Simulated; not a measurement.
The system is NiTe2 (Melonite).

```
Te Ni
1.0
     3.86100    0.00000    0.00000
    -1.93050    3.34372    0.00000
     0.00000    0.00000    5.29700
Te Ni
2 1
Direct
  0.66667 0.33333 0.75000
  0.33333 0.66667 0.25000
  0.00000 0.00000 0.00000
```

Base run:

* Program: an electronic-structure code
* Functional: PBEsol
* Potentials or basis: built-in PAW
* Cutoff: 420 eV (not typed: the program's choice for these potentials)
* k mesh: 8 × 8 × 5
* Occupations: fermi-dirac, width 0.05 eV
* Spin: collinear spin, ferromagnetic start
* Starting moments: [0.0, 0.0, 1.0] μB
* Hubbard terms: Ni d U = 3 eV

Its results: band gap on the k mesh none (metal or under the smearing width); pressure -3.4 GPa; net moment 0.00 μB per cell; largest force 0.216 eV/Å.

The run is repeated on the same cell with these changes: hubbard terms from Ni d U = 3 eV to Ni d U = 4 eV. What comes out?

Band gap on the k mesh none (metal or under the smearing width); pressure -3.3 GPa; net moment 0.20 μB per cell; site moments Te +0.00; Ni +0.19 μB; largest force 0.219 eV/Å.

Caveats: the magnetic or orbital state may not be the lowest; spin-orbit coupling is left out, which moves the levels of the heavy elements; the PAW data sets come from PBE, with cores solved anew for the run's functional, which leaves a small shift of forces and pressure; the U is typed as a test and isn't derived for this compound; the starting moments weren't kept (some runs).

Timing: of two timed runs behind this (PBEsol+U band structure; inputs of 3 atoms), the shorter took 46 s of wall time and the longer 75 s, on 2 threads of Intel Xeon Platinum 8259CL (Skylake/Cascade Lake). Launch command: `dft run input.yaml --threads 2 --pin off --max-ram 5632MiB --backend cpu --events-out ev --progress --plain --runs-dir out`. The hosts were shared with other jobs. The program was a development build.
